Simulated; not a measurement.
# A run on Mn3Al that went wrong

Intended: Mn3Al, r2SCAN, plane waves and PAW. The input:

```yaml
crystal:
  lattice:
    - [0.0, 2.858028, 2.858028]
    - [2.858028, 0.0, 2.858028]
    - [2.858028, 2.858028, 0.0]
  atoms:
    - { symbol: Mn, position: [0.75, 0.75, 0.75] }
    - { symbol: Mn, position: [0.25, 0.25, 0.25] }
    - { symbol: Mn, position: [0.0, 0.0, 0.0], spin: 2.0 }
    - { symbol: Al, position: [0.5, 0.5, 0.5] }
basis:
  ecutwfc: 500
kpoints:
  mp_grid: { grid: [12, 12, 12] }
hamiltonian:
  xc: r2scan
scf:
  occupations: { method: gaussian, width: 0.1 }
output:
  forces: true
  stress: true
  eigenvalues: true
  populations: true
magnetization:
  spin_polarized: false
```

Command:

```bash
dft run input.yaml --threads 1 --pin off --max-ram 2560MiB --backend cpu --events-out ev --progress --plain --runs-dir out
```

The program printed:

```text
Error: inconsistent input (magnetization.spin_polarized): false but per-atom `spin:`, `per_species`, `initial_magnetization`, `magnetic_field`, or `spin_locking` is set
```

Question: Name the fault and the cure.

Answer: The fault is starting moments without spin polarisation. Moments need two spin channels. The cure is spin polarisation switched on.

The change to the input:

```diff
 crystal:
   atoms:
-    - { symbol: Mn, position: [0.75, 0.75, 0.75] }
-    - { symbol: Mn, position: [0.25, 0.25, 0.25] }
-    - { symbol: Mn, position: [0.0, 0.0, 0.0], spin: 2.0 }
+    - { symbol: Mn, position: [0.75, 0.75, 0.75], spin: 3.23 }
+    - { symbol: Mn, position: [0.25, 0.25, 0.25], spin: 3.23 }
+    - { symbol: Mn, position: [0.0, 0.0, 0.0], spin: 0.23 }
 magnetization:
-  spin_polarized: false
+  spin_polarized: true
```

The mended run converges, with site moments (μB) Mn +2.93 (×2), Mn +0.22, Al -0.08, a pressure of 18.01 GPa.

The mended run took 91 s on 1 thread of Intel(R) Xeon(R) 6975P-C (Granite Rapids) (shared host), peak memory 1.1 GiB.